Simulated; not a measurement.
Input and command of a calculation (plane waves; scalar-relativistic PAW potentials unless the input names others):

```yaml
crystal:
  lattice:
    - [4.207490957, 0.0, 0.0]
    - [0.0, 4.207490957, 0.0]
    - [0.0, 0.0, 4.207490957]
  atoms:
    - { symbol: Ba, position: [0.0, 0.0, 0.0] }
    - { symbol: Zr, position: [0.5, 0.5, 0.5] }
    - { symbol: O, position: [0.5, 0.0, 0.5] }
    - { symbol: O, position: [0.5, 0.5, 0.0] }
    - { symbol: O, position: [0.0, 0.5, 0.5] }
basis:
  ecutwfc: 420
kpoints:
  mp_grid: { grid: [6, 6, 6] }
hamiltonian:
  xc: pbesol
  hubbard: { sites: [{ species: Zr, l: d, u_eff: -5.0 }] }
scf:
  occupations: { method: gaussian, width: 0.02 }
  max_iter: 100
output:
  forces: true
  eigenvalues: true
  stress: true
relax:
  adjacent_minimum: "off"
  f_tol: 0.008
  max_steps: 50
  cell: { stress_tol: 0.08, p_target: -2.0 }
```

```bash
dft run input.yaml --threads 1 --pin off --max-ram 2560MiB --backend cpu --events-out ev --progress --plain --runs-dir out
```

Abridged log:
```
The last accepted step is kept in <dir> (removed where the run ends without a failure and the disk answers)
Ba: projections on atomic orbitals take those of the free atom [Kr 4d10] 5s2 5p6 6s2, of charge +0.00 (hamiltonian.pseudopotentials.projection_atoms); the dataset's partial waves leave at most 9.7e-6 of an orbital's norm unspanned inside its sphere
Zr: projections on atomic orbitals take those of the free atom [Ar 3d10] 4s2 4p6 4d2 5s2, of charge +0.00 (hamiltonian.pseudopotentials.projection_atoms); the dataset's partial waves leave at most 4.4e-6 of an orbital's norm unspanned inside its sphere
O: projections on atomic orbitals take those of the free atom [He] 2s2 2p4, of charge +0.00 (hamiltonian.pseudopotentials.projection_atoms); the dataset's partial waves leave at most 1.9e-8 of an orbital's norm unspanned inside its sphere
Pseudopotentials: kind: paw
Pseudopotential: Ba, paw, valence charge 10, recommended cutoff 420 eV (normal)
Pseudopotential: Zr, paw, valence charge 12, recommended cutoff 420 eV (normal)
Pseudopotential: O, paw, valence charge 6, recommended cutoff 420 eV (normal)
Functional definition: PBEsol
Crystal: 5 atoms, lattice volume = 74.485 Å³
Basis set: ecut = 420 eV, 1419 PW (Γ), exchange–correlation on 60×60×60 points (8 copies of the dense FFT grid, shifted against one another)
Bands: 25, of which v1, the nominal top of the filled ones, is band 20 counted from 1 (19 counted from 0)
Symmetry: 48 space group operations
Space group: Pm-3m (ITA 221), of the structure as read, at distance tolerance 4.2e-5 Å
k-points: 20 of 216
Initial density: superposition of atomic densities (chi_scale 0.1, normalization cell, long waves kept (reshape's long-wave potential 0.00 eV rms))
Initial wavefunctions: pseudopotential atomic-orbital guess
Functional: x = pbesol(κ = 0.804, μ = 0.12345679), c = pbesol(β = 0.046)
SCF iter   1: F=—  HF=-11688.520624 eV  |F-HF|=—  |Δ(HF+E_count)|=         —  Δρ=8.07e-2  dr2=3.87e0  ethr=3.10e-3  ⟨swp⟩=8.2  Hψ=2774  notcnv=0
SCF iter   2: F=—  HF=-11687.805324 eV  |F-HF|=—  |Δ(HF+E_count)|=   7.15e-1  Δρ=3.42e-2  dr2=9.22e-1  ethr=3.10e-3  ⟨swp⟩=3.0  Hψ=1107  notcnv=0  defer=20
SCF iter   3: F=—  HF=-11687.655861 eV  |F-HF|=—  |Δ(HF+E_count)|=   1.49e-1  Δρ=1.52e-2  dr2=1.60e-1  ethr=2.31e-3  ⟨swp⟩=2.3  Hψ=748  notcnv=0  defer=20
SCF iter   4: F=—  HF=-11687.650186 eV  |F-HF|=—  |Δ(HF+E_count)|=   5.67e-3  Δρ=2.38e-3  dr2=4.00e-3  ethr=3.99e-4  ⟨swp⟩=2.9  Hψ=989  notcnv=0  defer=20
SCF iter   5: F=—  HF=-11687.651186 eV  |F-HF|=—  |Δ(HF+E_count)|=   1.00e-3  Δρ=6.73e-4  dr2=2.33e-4  ethr=1.00e-5  ⟨swp⟩=2.7  Hψ=984  notcnv=0  defer=20
SCF iter   6: F=—  HF=-11687.651456 eV  |F-HF|=—  |Δ(HF+E_count)|=   2.70e-4  Δρ=1.16e-4  dr2=9.56e-6  ethr=5.81e-7  ⟨swp⟩=2.0  Hψ=745  notcnv=0  defer=20
SCF iter   7: F=—  HF=-11687.651466 eV  |F-HF|=—  |Δ(HF+E_count)|=   9.12e-6  Δρ=2.12e-5  dr2=4.58e-7  ethr=2.39e-8  ⟨swp⟩=2.0  Hψ=853  notcnv=0  defer=20
SCF iter   8: F=-11687.651466 eV  HF=-11687.651466 eV  |F-HF|=1.36e-8  |Δ(HF+E_count)|=   3.11e-7  Δρ=5.79e-6  dr2=2.70e-8  ethr=2.50e-10  ⟨swp⟩=11.4  Hψ=2557  notcnv=0
SCF 1 converged in 8 iterations: F = -11687.651466 eV  dr2 = 2.70e-8
relax step   1: F+E_penalty+E_count = -11687.65146584 eV  Δ(F+E_penalty+E_count) = +0.000e0 eV  max|allowed force component| = 1.565e-29 eV/Å  Δτ_max = 0.0000 Å  P = -4.744 GPa  Ω = 74.485 Å³  (8 SCF iters, dr2 threshold 1.00e-7 eV, accepted)
Crystal: 5 atoms, lattice volume = 72.548 Å³
Basis set: ecut = 420 eV, 1365 PW (Γ), exchange–correlation on 60×60×60 points (8 copies of the dense FFT grid, shifted against one another)
Initial density: handed on by an earlier stage of this run
Initial wavefunctions: those handed on with the density
   ...
SCF iter   2: F=—  HF=-11687.679838 eV  |F-HF|=—  |Δ(HF+E_count)|=   7.59e-7  Δρ=2.65e-5  dr2=4.27e-7  ethr=6.27e-9  ⟨swp⟩=2.0  Hψ=736  notcnv=0
SCF iter   3: F=—  HF=-11687.679837 eV  |F-HF|=—  |Δ(HF+E_count)|=   9.39e-8  Δρ=1.50e-5  dr2=1.30e-7  ethr=1.07e-9  ⟨swp⟩=2.4  Hψ=837  notcnv=0
SCF iter   4: F=-11687.679837 eV  HF=-11687.679837 eV  |F-HF|=3.46e-9  |Δ(HF+E_count)|=   1.85e-8  Δρ=3.85e-6  dr2=6.19e-9  ethr=1.09e-10  ⟨swp⟩=4.6  Hψ=1879  notcnv=0
SCF 5 converged in 4 iterations: F = -11687.679837 eV  dr2 = 6.19e-9
relax step   5: F+E_penalty+E_count = -11687.67983743 eV  Δ(F+E_penalty+E_count) = -9.514e-4 eV  max|allowed force component| = 8.230e-30 eV/Å  Δτ_max = 0.0000 Å  P = -2.003 GPa  Ω = 73.157 Å³  energy of the carried Pulay correction = +1.974e-4 eV  (4 SCF iters, dr2 threshold 4.36e-8 eV, accepted)
SCF iter   1: F=—  HF=-11687.679840 eV  |F-HF|=—  |Δ(HF+E_count)|=         —  Δρ=3.59e-6  dr2=7.08e-9  ethr=2.11e-7  ⟨swp⟩=3.0  Hψ=4040  notcnv=0
SCF iter   2: F=—  HF=-11687.679837 eV  |F-HF|=—  |Δ(HF+E_count)|=   2.58e-6  Δρ=2.88e-6  dr2=3.27e-9  ethr=1.77e-11  ⟨swp⟩=3.2  Hψ=1115  notcnv=0
SCF iter   3: F=—  HF=-11687.679837 eV  |F-HF|=—  |Δ(HF+E_count)|=   1.47e-9  Δρ=1.51e-6  dr2=1.66e-9  ethr=8.19e-12  ⟨swp⟩=2.0  Hψ=792  notcnv=0
SCF iter   4: F=—  HF=-11687.679837 eV  |F-HF|=—  |Δ(HF+E_count)|=  3.35e-10  Δρ=7.37e-7  dr2=3.13e-10  ethr=4.15e-12  ⟨swp⟩=2.7  Hψ=822  notcnv=0
SCF iter   5: F=-11687.679837 eV  HF=-11687.679837 eV  |F-HF|=7.82e-11  |Δ(HF+E_count)|=  4.91e-11  Δρ=4.18e-7  dr2=1.04e-10  ethr=1.00e-12  ⟨swp⟩=4.1  Hψ=1773  notcnv=0
SCF 6 converged in 5 iterations: F = -11687.679837 eV  dr2 = 1.04e-10
SCF converged after 5 iterations
Free energy (F): -11687.679837 eV
Harris-Foulkes:  -11687.679837 eV  (|F-HF|=7.82e-11)
Internal energy: -11687.679837 eV  (E = F + TS)
E sigma→0 (E₀):  -11687.679837 eV
Fermi energy:    10.782524 eV
--- Forces (eV/Å), atoms counted from 1 ---
  atom   1  Ba     0.00000000     0.00000000     0.00000000
  atom   2  Zr     0.00000000     0.00000000     0.00000000
  atom   3  O      0.00000000     0.00000000     0.00000000
  atom   4  O      0.00000000     0.00000000     0.00000000
  atom   5  O      0.00000000     0.00000000     0.00000000
--- Stress (GPa, compression-positive) ---
       -2.005389       0.000000       0.000000
        0.000000      -2.005389       0.000000
        0.000000       0.000000      -2.005389
  P = ⅓ Tr σ = -2.0054 GPa (-20.054 kbar)
Occupation matrices written to <dir>
--- Relaxed structure (4 steps of the walk, 4 accepted, 2 SCFs on fresh bases) ---
  F+E_penalty+E_count = -11687.67983743 eV   max|allowed force component| = 4.273e-30 eV/Å   (the final SCF, on the basis selected at the relaxed cell)
  cell:  # Å, volume = 73.1573 Å³
    - [4.18233891, 0.0, 0.0]
    - [0.0, 4.18233891, 0.0]
    - [0.0, 0.0, 4.18233891]
  atoms:
    - { symbol: Ba, position: [0.0, 0.0, 0.0] }
    - { symbol: Zr, position: [0.5, 0.5, 0.5] }
    - { symbol: O, position: [0.5, 0.0, 0.5] }
    - { symbol: O, position: [0.5, 0.5, 0.0] }
    - { symbol: O, position: [0.0, 0.5, 0.5] }
```

Task: What is wrong with this input?

Result: The fault is an enormous or negative U (hamiltonian.hubbard: not typed → {"sites": [{"species": "Zr", "l": "d", "u_eff": -5.0}]}, the first being the value of the sound run). Setting it back cures it. The run converged all the same, with an energy at zero smearing 939 meV/atom below the reference's (the Hamiltonian itself differs), pressure -2.01 GPa, largest force 0.000 eV/Å, gap on the mesh 2.51 eV, so convergence alone doesn't show that an input is right. A reference run from the same start on usual settings converged, and the end of its own relaxation has pressure -2.04 GPa, largest force 0.000 eV/Å, gap on the mesh 3.15 eV (its cell was held, or driven to that pressure on purpose).

It took 21 s on 1 thread of AMD EPYC 7R43 64-Core Processor (Zen 3) (shared host), peak memory 0.46 GiB.